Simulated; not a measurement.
Crystal: MnTlCl3.

```
CELL_PARAMETERS angstrom
5.06927 0.00000 0.00000
0.00000 5.06927 0.00000
0.00000 0.00000 5.06927
ATOMIC_POSITIONS crystal
Tl 0.00000 0.00000 0.00000
Mn 0.50000 0.50000 0.50000
Cl 0.50000 0.00000 0.50000
Cl 0.50000 0.50000 0.00000
Cl 0.00000 0.50000 0.50000
```

The cell comes from a database or a generator and needn't be the stable form of this composition.

Program: an electronic-structure code. Alike in all runs: task single point; level PBE; potentials or basis built-in PAW; cell as given; k mesh 5 × 5 × 5; cutoff (eV) 420; smearing fermi-dirac 0.05 eV.

Order these runs on this cell by their pressure, lowest first.
A. spin collinear, ferromagnetic start; fixed moment (μB) 8.0
B. spin collinear, ferromagnetic start; fixed moment (μB) 5.0
C. spin collinear, ferromagnetic start; fixed moment (μB) 4.0
D. spin collinear, program default start; fixed moment (μB) 0.0

D (-5.1 GPa), C (-2.4 GPa), B (0.0 GPa), A (2.4 GPa).

Caveats: the total moment is fixed, so each spin has its own Fermi level; the thresholds are loose for stress; a cell with one magnetic atom can't hold antiferromagnetic order, which such compounds often take (some runs).

Run times: 4 timed runs behind this (PBE single point; inputs of 5 atoms) needed 2.6 to 4.5 s of wall time each, on 2 threads of Arm Neoverse V2. Launch command: `dft run input.yaml --threads 2 --pin off --max-ram 5632MiB --backend cpu --events-out ev --progress --plain --runs-dir out`. The hosts were shared, and the program was a development build.
